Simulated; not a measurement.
# TaRu: further runs on the relaxed cell

One table from this session's results is given with a row withheld; the runs are named, their logs left out.

Program: an electronic-structure code. Level of theory: DFT PBE, scalar-relativistic, plane waves, PAW. These are calculated values, not measurements.

3 further runs of the same task are left out: 3 set aside as unsound or not needed.

**The structure to begin with**

Symmetry: Pm-3m, No. 221, cubic system. Conventional cell: a = 3.174 Å, b = 3.174 Å, c = 3.174 Å, α = 90.00°, β = 90.00°, γ = 90.00°. Ta (site symmetry m-3m) has 8 Ru at 2.75 Å as nearest neighbours. Ru (site symmetry m-3m) has 8 Ta at 2.75 Å as nearest neighbours.

Structure file:

```cif
data_structure
_symmetry_space_group_name_H-M 'Pm-3m'
_symmetry_Int_Tables_number 221
_cell_length_a 3.1737
_cell_length_b 3.1737
_cell_length_c 3.1737
_cell_angle_alpha 90.000
_cell_angle_beta 90.000
_cell_angle_gamma 90.000
_cell_volume 31.97
loop_
_atom_site_label
_atom_site_type_symbol
_atom_site_symmetry_multiplicity
_atom_site_Wyckoff_symbol
_atom_site_fract_x
_atom_site_fract_y
_atom_site_fract_z
_atom_site_occupancy
Ta1 Ta 1 b 0.50000 0.50000 0.50000 1
Ru1 Ru 1 a 0.00000 0.00000 0.00000 1
```

This cell was relaxed beforehand with the same method: volume 15.98 Å³/atom, gap on the mesh none (metal).

Set-up of the first run:

Input file input.yaml:

```yaml
crystal:
  lattice:
    - [3.1736664287, 0.0, 0.0]
    - [0.0, 3.1736664287, 0.0]
    - [0.0, 0.0, 3.1736664287]
  atoms:
    - { symbol: Ta, position: [0.5, 0.5, 0.5] }
    - { symbol: Ru, position: [0.0, 0.0, 0.0] }
basis:
  ecutwfc: 420
kpoints:
  mp_grid: { grid: [14, 14, 14] }
  band_path:
    path:
      - [[0.0, 0.0, 0.0], [0.0, 0.5, 0.0], [0.5, 0.5, 0.0], [0.0, 0.0, 0.0], [0.5, 0.5, 0.5], [0.0, 0.5, 0.0]]
      - [[0.5, 0.5, 0.5], [0.5, 0.5, 0.0]]
    npoints: 14
hamiltonian:
  xc: pbe
scf:
  occupations: { method: gaussian, width: 0.1 }
  n_extra_bands: 6
output:
  forces: true
  stress: true
  eigenvalues: true
  populations: true
  dos: { projected: true, de: 0.02, nscf_kmesh: { grid: [21, 21, 21] } }
  bader: true
  write_density: true
  write_potential: true
  elf: true
  volumetric_format: npy
```

The run is started by

```console
dft run input.yaml --threads 1 --pin off --max-ram 2560MiB --backend cpu --events-out ev --progress --plain --runs-dir out
```

Steps of the session up to this table: Static run: bands, density of states and charges; The cell as listed, for comparison; Volume × 0.97; The cell scaled to 1.03 of its volume; Volume × 0.94; Volume × 1.06; The cell scaled to 0.91 of its volume; Volume × 1.10; Volume × 0.88.

One of the session's tables, all rows but one given; the rest of the session is left out.

It belongs to the step «Energy against volume». 

```
volume (Å³/atom)  energy above the lowest point (meV/atom)  pressure (GPa)
          14.065                                     224.1           41.96
          14.544                                         ?               ?
          15.024                                      50.0           17.68
          15.503                                      11.8            8.15
          15.983                                       0.0            0.00
          16.462                                      10.8           -6.95
          16.942                                      40.9          -12.87
          17.581                                     106.1          -19.41
```

Q: Estimate the row for volume (Å³/atom) = 14.544 from the others.

Worked estimate for «energy above the lowest point (meV/atom)». A straight line through the neighbours (14.065, 224.1) and (15.024, 50.0) gives 224.1 + (50.0 − 224.1) × (14.544 − 14.065) / (15.024 − 14.065) = 137.1; a parabola fitted to 3 rows on both sides gives 120.9.

As computed: energy above the lowest point (meV/atom): 119.0; pressure (GPa): 28.83. In «energy above the lowest point (meV/atom)» the line misses by +18.1 and the parabola by +1.9.

Wall time of the runs with 2 atoms in the input, where recorded: PBE single point (9 runs), 1.8 to 27 s each on one thread of Intel Xeon 6975P-C (Granite Rapids); PBE cell relaxation, 22 s on one thread of Arm Neoverse V1. Each time covers all that its run computed. The hosts were shared with other jobs. The program was a development build.
